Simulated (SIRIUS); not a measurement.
The system is CuO.

```
Cu O
1.0
     0.00000    2.11656    2.11656
     2.11656    0.00000    2.11656
     2.11656    2.11656    0.00000
Cu O
1 1
Direct
  0.02950 0.02810 0.90803
  0.47050 0.47190 0.59197
```

The cell comes from a database or a generator and needn't be the stable form of this composition.

The cell isn't the ideal one: atom 2 moved 0.45 Å.

| Quantity | Value |
| --- | --- |
| Program | SIRIUS 7.12.0 |
| Task | relaxation of cell and atoms |
| Functional | PBE |
| Dispersion | D4 |
| Potentials or basis | PseudoDojo 0.4.1 PBE standard (scalar relativistic) |
| Cutoff | 1254 eV |
| Density cutoff | 5016 eV |
| k mesh | 5 × 5 × 5 |
| Occupations | fermi-dirac, width 0.05 eV |
| Spin | no spin polarisation |

At the start: pressure 13.8 GPa; volume 9.48 Å³/atom.

Question: How do energy, volume and symmetry change on relaxing?

Answer: Over 15 steps the energy falls by 209.6 meV/atom and the volume is 9.31 Å³/atom (-1.8 %); space group Fm-3m (No. 225, to 0.05 Å).

The path:
| step | energy change (eV) | largest force (eV/Å) | pressure (GPa) | volume (Å³) |
| --- | --- | --- | --- | --- |
| 1 | 0.0000 | 0.8610 | 13.81 | 18.96 |
| 2 | -0.0475 | 0.8444 | 8.50 | 19.30 |
| 3 | -0.1724 | 0.8958 | -8.17 | 20.49 |
| 4 | -0.2133 | 0.5541 | -14.74 | 20.98 |
| 5 | -0.2632 | 0.4408 | -14.75 | 20.74 |
| 6 | -0.2779 | 1.1850 | 9.02 | 18.16 |
| 7 | -0.4005 | 0.1300 | -5.71 | 19.22 |
| 8 | -0.4123 | 0.0436 | -2.11 | 18.81 |
| 9 | -0.4145 | 0.0246 | 0.36 | 18.56 |
| 10 | -0.4149 | 0.0255 | 0.50 | 18.55 |
| 11 | -0.4176 | 0.0708 | 0.89 | 18.52 |
| 12 | -0.4185 | 0.0695 | 0.53 | 18.55 |
| 13 | -0.4189 | 0.0546 | 0.03 | 18.60 |
| 14 | -0.4190 | 0.0414 | -0.13 | 18.61 |
| 15 | -0.4191 | 0.0174 | -0.19 | 18.62 |

Final structure:
```cif
data_structure
_symmetry_space_group_name_H-M 'P 1'
_symmetry_Int_Tables_number 1
_cell_length_a 2.9751
_cell_length_b 2.9759
_cell_length_c 2.9748
_cell_angle_alpha 59.971
_cell_angle_beta 59.999
_cell_angle_gamma 60.007
_cell_volume 18.62
loop_
_atom_site_label
_atom_site_type_symbol
_atom_site_fract_x
_atom_site_fract_y
_atom_site_fract_z
_atom_site_occupancy
Cu1 Cu 0.99982 0.99954 0.00035 1
O1 O 0.50018 0.50046 0.49965 1
```

Caveat: the k mesh is coarse (spacing up to 0.51 Å⁻¹), so the values aren't converged; an odd number of electrons without spin polarisation forces a metal; a magnetic or distorted state may lie lower; the run has no spin polarisation; pairwise dispersion overbinds metals, which lowers pressure and volume.

Timing: the PBE+D4 cell relaxation behind this (2 atoms in its input) took 4.5 min of wall time on 4 threads of Intel Xeon 6975P-C (Granite Rapids). The host was shared, so the time is rough.
